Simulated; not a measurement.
SiS2:

```
CELL_PARAMETERS angstrom
-2.78200 4.77250 2.77600
2.78200 -4.77250 2.77600
2.78200 4.77250 -2.77600
ATOMIC_POSITIONS crystal
S 0.38180 0.70880 0.09060
S 0.61820 0.29120 0.90940
S 0.88180 0.79120 0.67300
S 0.11820 0.20880 0.32700
Si 0.25000 0.25000 0.00000
Si 0.75000 0.75000 0.00000
```

| Item | Value |
| --- | --- |
| Program | unnamed code |
| Task | relaxation of cell and atoms |
| Functional | LDA |
| Potentials or basis | built-in PAW |
| Cutoff | 420 eV (not typed: the program's choice for these potentials) |
| k mesh | 7 × 7 × 7 |
| Occupations | fermi-dirac, width 0.05 eV |
| Spin | no spin polarisation |

At the start: volume 24.57 Å³/atom.

Question: Where does the relaxation end?

Answer: It ends after 9 steps and the volume is 22.80 Å³/atom (-7.2 %); space group Ibam (No. 72, to 0.05 Å).

The path:
```tsv
step	energy change (eV)	largest force (eV/Å)	volume (Å³)
1	0.0000	0.0190	147.43
2	-0.0284	0.0820	138.95
3	-0.0323	0.0361	136.16
4	-0.0331	0.0169	136.67
5	-0.0348	0.0014	136.62
6	-0.0372	0.0260	136.47
7	-0.0378	0.0134	136.62
8	-0.0381	0.0008	136.80
9	-0.0375	0.0007	136.80
```

Final structure:
```xyz
6
Lattice="-2.8602 4.3436 2.7529 2.8602 -4.3436 2.7529 2.8602 4.3436 -2.7529" Properties=species:S:1:pos:R:3 pbc="T T T"
S     1.1911   -1.1040    2.7529
S     1.6691    5.4476    0.0000
S     1.6691    3.2397    2.7529
S     1.1911    1.1040    0.0000
Si    0.0000    0.0000    1.3764
Si    0.0000    0.0000    4.1293
```

Caveat: the plane-wave basis is chosen anew once the cell has moved, so the energies of steps on either side of that aren't comparable; the PAW data sets come from PBE, with cores solved anew for the run's functional, which leaves a small shift of forces and pressure.

Cost: the LDA cell relaxation behind this (6 atoms in its input) needed 2.5 min of wall time on 2 threads of Intel Xeon at 2.5 GHz (Skylake/Cascade Lake), with a peak memory of 0.53 GiB. Command: `dft run input.yaml --threads 2 --pin off --max-ram 5632MiB --backend cpu --events-out ev --progress --plain --runs-dir out`. The host was shared with other jobs. The program was a development build.
